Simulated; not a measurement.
**TaAs2**

Method: PBE with spin–orbit coupling; two-component spinors; PAW, 420 eV, Γ-centred 10×10×4 mesh, 0.05 eV Gaussian smearing. The datasets are the program's generated set soft_2.

```xyz
6
Lattice="4.7183 -1.7096 0.0068 4.7183 1.7096 0.0068 -3.8932 0.0000 6.8022" Properties=species:S:1:pos:R:3 pbc="T T T"
As   -0.7291    0.0000    3.5908
As    6.2724    0.0000    3.2251
As    2.1352    0.0000    6.0802
As    3.4081    0.0000    0.7357
Ta    4.8235    0.0000    5.4845
Ta    0.7198    0.0000    1.3314
```

The chain of runs began from a structure of the Materials Project database, expanded in volume; all values here are this work's own. Such entries can be computed or ordered models and not known phases.

The pressure at this geometry is -0.1 GPa.

Task: Which orbitals carry the states at the Fermi level, and how many states are there?

Result: Within 0.1 eV of it: Ta 5d 59 %, As 4p 36 % (shares among the projected shells). The density of states at the Fermi level is about 0.27 states/eV per cell, averaged over 0.3 eV.

Density of states (tetrahedra, averaged over 0.3 eV; states/eV per cell of 6 atoms; energy in eV from the Fermi level; projections on Löwdin-orthogonalised atomic orbitals, summed over sites):

| E | total | As 4p | Ta 5d | As 4s | Ta 6s | Ta 5p |
| --- | --- | --- | --- | --- | --- | --- |
| -7.00 | 0.00 | 0.00 | 0.00 | 0.00 | 0.00 | 0.00 |
| -6.70 | 0.10 | 0.07 | 0.01 | 0.00 | 0.02 | 0.00 |
| -6.40 | 0.61 | 0.39 | 0.09 | 0.02 | 0.10 | 0.00 |
| -6.10 | 1.90 | 1.25 | 0.31 | 0.07 | 0.24 | 0.01 |
| -5.80 | 3.39 | 2.34 | 0.60 | 0.11 | 0.28 | 0.01 |
| -5.50 | 3.43 | 2.36 | 0.64 | 0.16 | 0.21 | 0.02 |
| -5.20 | 2.26 | 1.53 | 0.42 | 0.14 | 0.13 | 0.01 |
| -4.90 | 2.82 | 1.92 | 0.56 | 0.18 | 0.11 | 0.02 |
| -4.60 | 2.77 | 1.90 | 0.53 | 0.17 | 0.12 | 0.02 |
| -4.30 | 2.57 | 1.71 | 0.54 | 0.15 | 0.11 | 0.01 |
| -4.00 | 3.18 | 2.03 | 0.74 | 0.20 | 0.15 | 0.02 |
| -3.70 | 3.43 | 2.09 | 0.93 | 0.20 | 0.15 | 0.02 |
| -3.40 | 2.97 | 1.78 | 0.88 | 0.16 | 0.10 | 0.01 |
| -3.10 | 4.01 | 2.46 | 1.21 | 0.17 | 0.09 | 0.02 |
| -2.80 | 4.60 | 2.70 | 1.52 | 0.16 | 0.11 | 0.02 |
| -2.50 | 5.32 | 3.02 | 1.96 | 0.14 | 0.08 | 0.02 |
| -2.20 | 6.25 | 3.30 | 2.63 | 0.12 | 0.05 | 0.02 |
| -1.90 | 6.42 | 3.35 | 2.74 | 0.10 | 0.05 | 0.03 |
| -1.60 | 4.89 | 2.49 | 2.16 | 0.07 | 0.04 | 0.02 |
| -1.30 | 4.52 | 2.30 | 2.02 | 0.06 | 0.04 | 0.01 |
| -1.00 | 3.94 | 1.96 | 1.81 | 0.05 | 0.02 | 0.01 |
| -0.70 | 2.55 | 1.21 | 1.22 | 0.04 | 0.01 | 0.01 |
| -0.40 | 1.05 | 0.46 | 0.55 | 0.01 | 0.00 | 0.00 |
| -0.10 | 0.39 | 0.16 | 0.22 | 0.01 | 0.00 | 0.00 |
| 0.20 | 0.46 | 0.14 | 0.27 | 0.03 | 0.00 | 0.00 |
| 0.50 | 2.09 | 0.62 | 1.28 | 0.11 | 0.02 | 0.00 |
| 0.80 | 3.21 | 0.82 | 2.01 | 0.20 | 0.05 | 0.00 |
| 1.10 | 3.45 | 0.91 | 2.13 | 0.21 | 0.05 | 0.00 |
| 1.40 | 4.01 | 1.16 | 2.29 | 0.30 | 0.07 | 0.00 |
| 1.70 | 3.27 | 0.94 | 1.80 | 0.30 | 0.06 | 0.00 |
| 2.00 | 4.47 | 1.06 | 2.63 | 0.46 | 0.10 | 0.00 |
| 2.30 | 4.15 | 0.97 | 2.44 | 0.44 | 0.09 | 0.00 |
| 2.60 | 2.93 | 0.85 | 1.59 | 0.29 | 0.05 | 0.00 |
| 2.90 | 3.69 | 1.02 | 2.08 | 0.26 | 0.12 | 0.00 |
| 3.20 | 4.79 | 1.40 | 2.64 | 0.31 | 0.16 | 0.00 |
| 3.50 | 4.95 | 1.50 | 2.73 | 0.23 | 0.18 | 0.00 |
| 3.80 | 4.59 | 1.76 | 2.13 | 0.19 | 0.17 | 0.00 |

Wall times with 6 atoms in the input: PBE single point, 54 s; PBE single point with spin-orbit coupling, 1.8 min. They ran on 4 threads of Arm Neoverse V2. Launch command: `dft run input.yaml --threads 4 --pin off --max-ram 7168MiB --backend cpu --events-out ev --progress --plain --runs-dir out`. The times give a sense of scale, and aren't a controlled comparison. The hosts were shared with other jobs. The program was a development build.
